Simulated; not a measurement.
VO2:

```
V O
1.0
     5.43648    0.00000    0.00000
     0.00000    4.50496    0.00000
    -2.03680    0.00000    5.03763
V O
4 8
Direct
  0.24917 0.00422 0.24518
  0.75083 0.50422 0.25482
  0.75083 0.99578 0.75482
  0.24917 0.49578 0.74518
  0.40081 0.29863 0.10095
  0.59919 0.79863 0.39905
  0.59919 0.70137 0.89905
  0.40081 0.20137 0.60095
  0.10015 0.79831 0.90094
  0.89985 0.29831 0.59906
  0.89985 0.20169 0.09906
  0.10015 0.70169 0.40094
```

The cell is a database's computed one.

* Program: an electronic-structure code
* Task: relaxation of cell and atoms
* Functional: PBE
* Dispersion: D3(BJ)
* Potentials or basis: built-in PAW
* Cutoff: 420 eV (not typed: the program's choice for these potentials)
* k mesh: 5 × 6 × 5
* Occupations: fermi-dirac, width 0.05 eV
* Spin: collinear spin, ferromagnetic start
* Starting moments: [2.0, 2.0, 2.0, 2.0, 0.0, 0.0, 0.0, 0.0, 0.0, 0.0, 0.0, 0.0] μB

At the start: volume 10.28 Å³/atom.

Where does the relaxation end?

It ends after 12 steps and the volume is 9.77 Å³/atom (-5.0 %); space group P4_2/mnm (No. 136, to 0.05 Å); moment 3.99 μB per cell.

The path:
```
step  energy change (eV)  largest force (eV/Å)  volume (Å³)
   1              0.0000                0.2986       123.38
   2             -0.5471                0.5235       119.48
   3             -0.6880                0.1726       115.89
   4             -0.7017                0.0902       117.12
   5             -0.7023                0.0184       117.32
   6             -0.7023                0.0198       117.34
   7             -0.7038                0.0151       117.34
   8             -0.7040                0.0097       117.30
   9             -0.7042                0.0018       117.31
  10             -0.6915                0.0019       117.31
  11             -0.6924                0.0013       117.22
  12             -0.6920                0.0013       117.22
```

Final structure:
```
CELL_PARAMETERS angstrom
5.35623 0.00000 -0.20556
0.00000 4.55472 0.00000
-2.19721 0.00000 4.88912
ATOMIC_POSITIONS crystal
V 0.25000 0.99999 0.24999
V 0.75000 0.49999 0.25001
V 0.75000 0.00001 0.75001
V 0.25000 0.50001 0.74999
O 0.39967 0.29921 0.10034
O 0.60033 0.79921 0.39966
O 0.60033 0.70079 0.89966
O 0.39967 0.20079 0.60034
O 0.10033 0.79920 0.89967
O 0.89967 0.29920 0.60033
O 0.89967 0.20080 0.10033
O 0.10033 0.70080 0.39967
```

Caveat: the plane-wave basis is chosen anew once the cell has moved, so the energies of steps on either side of that aren't comparable; the pressure holds a Pulay correction of +0.9 GPa for the finite cutoff; pairwise dispersion overbinds metals, which lowers pressure and volume.

Run time: the PBE+D3(BJ) cell relaxation behind this (12 atoms in its input) took 5.6 min (wall time) on 4 threads of Intel Xeon at 2.5 GHz (Skylake/Cascade Lake), with a peak memory of 1 GiB. Launch command: `dft run input.yaml --threads 4 --pin off --max-ram 11264MiB --backend cpu --events-out ev --progress --plain --runs-dir out`. The host was shared with other jobs. The program was a development build.
